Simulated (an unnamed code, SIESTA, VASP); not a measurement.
**One calculation of Mg3Sb2, 3 ways**

```
Sb Mg
1.0
     4.58200    0.00000    0.00000
    -2.29100    3.96813    0.00000
     0.00000    0.00000    7.24400
Sb Mg
2 3
Direct
  0.66667 0.33333 0.76500
  0.33333 0.66667 0.23500
  0.00000 0.00000 0.00000
  0.66667 0.33333 0.37000
  0.33333 0.66667 0.63000
```

Alike in all runs: task band structure; functional LDA; k mesh 7 × 7 × 4; occupations fermi-dirac, width 0.05 eV; no spin polarisation; no spin-orbit coupling. LDA stands for any of its common fits. Pressure is positive in compression and, in plane waves, holds the error of the finite cutoff. Gaps are the smaller of the mesh's and the band path's.

```csv
program and potentials,plane-wave cutoff (eV),notes,band gap (eV),pressure (GPa),largest force (eV/Å)
"unnamed code, all-electron LAPW, scalar-relativistic",-,-,0.27,-1.94,0.348
"VASP, LDA PAW files Mg, Sb, 520 eV",520,3.2 valence electrons an atom on average,0.24,-1.99,0.373
"SIESTA, files PseudoDojo sr-lda-0.4.1-standard, DZP (energy shift 0.003 Ry; two zetas on semicore shells)",-,atomic basis; 12 valence electrons an atom on average,0.17,-0.54,0.546
```

Force on atom 1 (Sb), eV/Å:

```json
{"program and potentials": "unnamed code, all-electron LAPW, scalar-relativistic", "x": "0.000", "y": "0.000", "z": "0.348"}
{"program and potentials": "VASP, LDA PAW files Mg, Sb, 520 eV", "x": "0.000", "y": "0.000", "z": "0.373"}
{"program and potentials": "SIESTA, files PseudoDojo sr-lda-0.4.1-standard, DZP (energy shift 0.003 Ry; two zetas on semicore shells)", "x": "0.000", "y": "0.000", "z": "0.546"}
```

The band gap spans 0.17 (SIESTA, files PseudoDojo sr-lda-0.4.1-standard, DZP (energy shift 0.003 Ry; two zetas on semicore shells)) to 0.27 eV (unnamed code, all-electron LAPW, scalar-relativistic), with all-electron results at 0.27. The pressure spans -1.99 (VASP, LDA PAW files Mg, Sb, 520 eV) to -0.54 GPa (SIESTA, files PseudoDojo sr-lda-0.4.1-standard, DZP (energy shift 0.003 Ry; two zetas on semicore shells)), with all-electron results at -1.94. Spin-orbit coupling, left out here, moves the band edges of heavy atoms. The paths' points differ, which is worth about 0.01 eV. Rows in atomic bases carry the error of their basis and grid, which can be large.

The functional is the same throughout but for its coding, so the spread measures potentials, basis and numerics; runs on potential files found faulty are left out.

Run times:

- unnamed code: 16 s of wall time on 4 threads of an Intel Xeon at 2.5 GHz (Skylake/Cascade Lake), started by `dft run input.yaml --threads 4 --pin off --max-ram 12288MiB --backend cpu --events-out ev --progress --plain --runs-dir out`.
- VASP: started by `mpirun -np 1 vasp_std > vasp.out`.
- SIESTA: started by `siesta Mg3Sb2.fdf > Mg3Sb2.out 2>&1`.

Each run was timed once on a host shared with other jobs, which can slow it. A run may also have computed things that aren't shown. The unnamed code was a development build.
